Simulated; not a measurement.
Space group P2_13 (No. 198). a = 6.132 Å, b = 6.132 Å, c = 6.132 Å, α = 90.00°, β = 90.00°, γ = 90.00°
| atom | site | symmetry | x | y | z |
| --- | --- | --- | --- | --- | --- |
| Ni | 4a | .3. | 0.9907 | 0.9907 | 0.9907 |
| Sb | 4a | .3. | 0.6310 | 0.6310 | 0.6310 |
| Se | 4a | .3. | 0.3754 | 0.3754 | 0.3754 |

Equation of state of this NiSbSe structure (not necessarily the ground state), with shape and atoms relaxed at each volume where symmetry leaves them free. It has no gap at any of these volumes. Level of theory: DFT PBE, scalar-relativistic, plane waves, PAW.

Cutoff 420 eV; k points 6×6×6 on the computed 12-atom cell (Γ-centred); Gaussian smearing, width 0.10 eV; no spin polarisation.

| V (Å³/atom) | E − E(largest V) (meV/atom) | P (GPa) |
| --- | --- | --- |
| 17.485 | 7.95 | 10.68 |
| 18.062 | -22.65 | 6.47 |
| 18.638 | -39.37 | 2.95 |
| 19.215 | -44.48 | 0.01 |
| 19.791 | -39.88 | -2.45 |
| 20.368 | -27.20 | -4.50 |
| 21.136 | 0.00 | -6.71 |

Problem. Fit a third-order Birch–Murnaghan equation to E(V).

Solution. V0 = 19.21 Å³/atom, B0 = 90 GPa, B0' = 5.0.

Spin-orbit coupling is left out, which matters for the bands of heavy elements. Spin polarisation was left out, and a magnetic state may lie lower.

Cost: 7 runs of about 31 core-minutes in all, on Arm Neoverse V2 (shared hosts).